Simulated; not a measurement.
# YFe$_{2}$Si$_{2}$: what changed settings do

All trials start from this input:

```yaml
crystal:
  lattice:
    - [-1.9753517112, 1.9753517112, 4.7178030366]
    - [1.9753517112, -1.9753517112, 4.7178030366]
    - [1.9753517112, 1.9753517112, -4.7178030366]
  atoms:
    - { symbol: "Y", position: [0.0, 0.0, 0.0] }
    - { symbol: Fe, position: [0.75, 0.25, 0.5], spin: 4.0 }
    - { symbol: Fe, position: [0.25, 0.75, 0.5], spin: 4.0 }
    - { symbol: Si, position: [0.63734642, 0.63734642, 0.0] }
    - { symbol: Si, position: [0.36265358, 0.36265358, 0.0] }
basis:
  ecutwfc: 420
kpoints:
  mp_grid: { grid: [6, 6, 6] }
hamiltonian:
  xc: pbe
scf:
  occupations: { method: gaussian, width: 0.1 }
  lower_state_search: "off"
output:
  forces: true
  stress: true
  eigenvalues: true
  populations: true
magnetization:
  spin_polarized: true
```

Command:

```bash
dft run input.yaml --threads 1 --pin off --max-ram 1331MiB --backend cpu --events-out ev --progress --plain --runs-dir out
```

The run converges in 17 SCF iterations on 30 irreducible k-points: pressure 2.89 GPa, largest force 0.393 eV/Å, no gap, cell moment 0.00 μB. It warns that the starting moments were lost.

Settings here are deliberately varied, not converged. Each trial's input is given as a difference from the reference's; energies are extrapolated to zero smearing where there is one, and pressure is positive in compression. Charged cells sit in a uniform background, and their pressures hang on that convention.

Trial 1:

```diff
 crystal:
   atoms:
-    - { symbol: Fe, position: [0.75, 0.25, 0.5], spin: 4.0 }
-    - { symbol: Fe, position: [0.25, 0.75, 0.5], spin: 4.0 }
+    - { symbol: Fe, position: [0.75, 0.25, 0.5] }
+    - { symbol: Fe, position: [0.25, 0.75, 0.5] }
 kpoints:
-  mp_grid: { grid: [6, 6, 6] }
+  mp_grid: { kspacing: 1.4 }
+  band_path: { path: [[0, 0, 0], [0.5, 0, 0], [0.5, 0.5, 0.5]], npoints: 8 }
 scf:
-  lower_state_search: "off"
+  n_extra_bands: 2
 output:
-  populations: true
-magnetization:
-  spin_polarized: true
```

The run converges in 8 SCF iterations on 4 irreducible k-points: energy 8.09 meV per atom below the reference, pressure 2.19 GPa, largest force 0.714 eV/Å, no gap.

Trial 2:

```diff
 crystal:
   atoms:
-    - { symbol: Fe, position: [0.75, 0.25, 0.5], spin: 4.0 }
-    - { symbol: Fe, position: [0.25, 0.75, 0.5], spin: 4.0 }
+    - { symbol: Fe, position: [0.75, 0.25, 0.5] }
+    - { symbol: Fe, position: [0.25, 0.75, 0.5] }
+total_charge: 0.1
 kpoints:
-  mp_grid: { grid: [6, 6, 6] }
+  mp_grid: { grid: [2, 2, 2], shift: [0.25, 0.25, 0.25] }
 scf:
-  occupations: { method: gaussian, width: 0.1 }
-  lower_state_search: "off"
+  occupations: { method: gaussian }
 output:
-  populations: true
-magnetization:
-  spin_polarized: true
```

The run converges in 8 SCF iterations on 2 irreducible k-points: pressure 5.57 GPa (with the neutralising background of the charged cell), largest force 0.705 eV/Å, no gap.

Trial 3:

```diff
 crystal:
   atoms:
-    - { symbol: Fe, position: [0.75, 0.25, 0.5], spin: 4.0 }
-    - { symbol: Fe, position: [0.25, 0.75, 0.5], spin: 4.0 }
+    - { symbol: Fe, position: [0.75, 0.25, 0.5] }
+    - { symbol: Fe, position: [0.25, 0.75, 0.5] }
 basis:
-  ecutwfc: 420
+  ecutwfc: 580
+  ecutrho_ratio: 4
 kpoints:
-  mp_grid: { grid: [6, 6, 6] }
+  mp_grid: { grid: [2, 2, 2] }
 hamiltonian:
+  dispersion: d3bjatm
 scf:
-  occupations: { method: gaussian, width: 0.1 }
-  lower_state_search: "off"
+  occupations: { method: gaussian, width: 0.42 }
+  n_extra_bands: 8
 output:
-  populations: true
-magnetization:
-  spin_polarized: true
```

The run converges in 7 SCF iterations on 4 irreducible k-points: pressure -1.34 GPa, largest force 0.733 eV/Å, no gap.

Trial 4:

```diff
 crystal:
   atoms:
-    - { symbol: Fe, position: [0.75, 0.25, 0.5], spin: 4.0 }
-    - { symbol: Fe, position: [0.25, 0.75, 0.5], spin: 4.0 }
+    - { symbol: Fe, position: [0.75, 0.25, 0.5] }
+    - { symbol: Fe, position: [0.25, 0.75, 0.5] }
 kpoints:
-  mp_grid: { grid: [6, 6, 6] }
+  mp_grid: { grid: [2, 2, 2], shift: [0.5, 0.5, 0.5] }
 scf:
-  lower_state_search: "off"
+  max_iter: 40
+  self_checks: high
 output:
-  populations: true
-magnetization:
-  spin_polarized: true
```

The run converges in 7 SCF iterations on 3 irreducible k-points: energy 23.0 meV per atom below the reference, pressure 2.23 GPa, largest force 0.270 eV/Å, no gap.

Trial 5:

```diff
 crystal:
   atoms:
-    - { symbol: Fe, position: [0.75, 0.25, 0.5], spin: 4.0 }
-    - { symbol: Fe, position: [0.25, 0.75, 0.5], spin: 4.0 }
+    - { symbol: Fe, position: [0.75, 0.25, 0.5] }
+    - { symbol: Fe, position: [0.25, 0.75, 0.5] }
 basis:
-  ecutwfc: 420
+  ecutwfc: 40
 scf:
-  lower_state_search: "off"
+  max_iter: 94
 output:
-  populations: true
 magnetization:
+  initial_magnetization: 3.0
```

The run converges in 15 SCF iterations on 30 irreducible k-points: energy 572 eV per atom above the reference, pressure -3041 GPa (unreliable at so low a cutoff), largest force 47.159 eV/Å (unreliable too), no gap, cell moment 0.00 μB. It warns that the cutoff lies under the recommended one, 420 eV for these potentials; that the starting moments were lost.

Trial 6:

```diff
 crystal:
   atoms:
-    - { symbol: Fe, position: [0.75, 0.25, 0.5], spin: 4.0 }
-    - { symbol: Fe, position: [0.25, 0.75, 0.5], spin: 4.0 }
+    - { symbol: Fe, position: [0.75, 0.25, 0.5] }
+    - { symbol: Fe, position: [0.25, 0.75, 0.5] }
+total_charge: 1
 basis:
+  ecutrho_ratio: 3
 kpoints:
-  mp_grid: { grid: [6, 6, 6] }
+  mp_grid: { grid: [2, 2, 2] }
 scf:
-  occupations: { method: gaussian, width: 0.1 }
-  lower_state_search: "off"
+  occupations: { method: fermi_dirac, width: 0.39 }
+  max_iter: 100
 output:
-  populations: true
-magnetization:
-  spin_polarized: true
```

The run converges in 10 SCF iterations on 4 irreducible k-points: pressure 20.92 GPa (with the neutralising background of the charged cell), largest force 0.843 eV/Å, no gap. It warns that the density cutoff lies under the recommended one.

Trial 7:

```diff
 crystal:
   atoms:
-    - { symbol: Fe, position: [0.75, 0.25, 0.5], spin: 4.0 }
-    - { symbol: Fe, position: [0.25, 0.75, 0.5], spin: 4.0 }
+    - { symbol: Fe, position: [0.75, 0.25, 0.5] }
+    - { symbol: Fe, position: [0.25, 0.75, 0.5] }
 basis:
+  xc_grid: 4
 kpoints:
-  mp_grid: { grid: [6, 6, 6] }
+  mp_grid: { kspacing: 0.83 }
 scf:
-  lower_state_search: "off"
 output:
-  populations: true
-magnetization:
-  spin_polarized: true
```

The run converges in 7 SCF iterations on 6 irreducible k-points: energy 12.8 meV per atom above the reference, pressure 2.81 GPa, largest force 0.569 eV/Å, no gap.

Wall-clock times with 5 atoms in the input: PBE+D3(BJ)+ATM single point, 7.5 s; PBE single point (7 runs), 5 to 47 s each. They ran on one thread (processor not recorded). The times give a sense of scale, and aren't a controlled comparison. The program was a development build.
